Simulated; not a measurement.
# RbCuO₂, a database entry at a rescaled volume

```xyz
8
Lattice="2.3780 5.9798 0.0000 2.3780 -5.9798 0.0000 0.0000 0.0000 -5.4027" Properties=species:S:1:pos:R:3 pbc="T T T"
Cu    0.0000    0.0000   -4.0520
Cu    0.0000    0.0000   -1.3507
O     2.3780   -4.7360    0.0000
O     2.3780    4.7360   -2.7013
O     2.3780    4.7360    0.0000
O     2.3780   -4.7360   -2.7013
Rb    2.3780   -2.2962   -4.0520
Rb    2.3780    2.2962   -1.3507
```

Method: r2SCAN, collinear spin; PAW, plane waves to 500 eV, 4×4×4 Γ-centred mesh, fermi-dirac occupations (width 0.0679 eV), atoms fixed.

The state carries no moments; the state need not be the lowest.

**Formation energy.** -1.13 eV an atom against the elements' usual phases (free molecules for gases, crystals otherwise, with no correction for O₂ or N₂), so it is bound against them; other compounds may still compete. Relaxing would lower it.
**Stress.** The pressure is -1.1 GPa (compression positive), so with the atoms held at these fractions the cell would first shrink. The principal stresses -2.5, -1.4, 0.6 GPa differ, so its shape would change too.
**Band edges.** Within 0.7 eV of the edges, the states project mainly on O p (68 %) and Cu d (28 %) below the gap and on O p (57 %) and Cu d (37 %) above it.
**Forces.** The largest is on O3 (and as large on other atoms): 0.61 eV/Å, components (0.00, -0.60, -0.12). It makes 59° with the line to a nearest neighbour, Cu1 at 1.84 Å.
**Electronic structure.** The gap is 1.26 eV, indirect or between spins (the least direct gap found is 1.67 eV).

Origin: a database entry at a rescaled volume. Caveats: the input typed no starting moments.

Run time: the run behind this (8 atoms in its input) took 96 s on one thread (processor not recorded). The program was a development build.
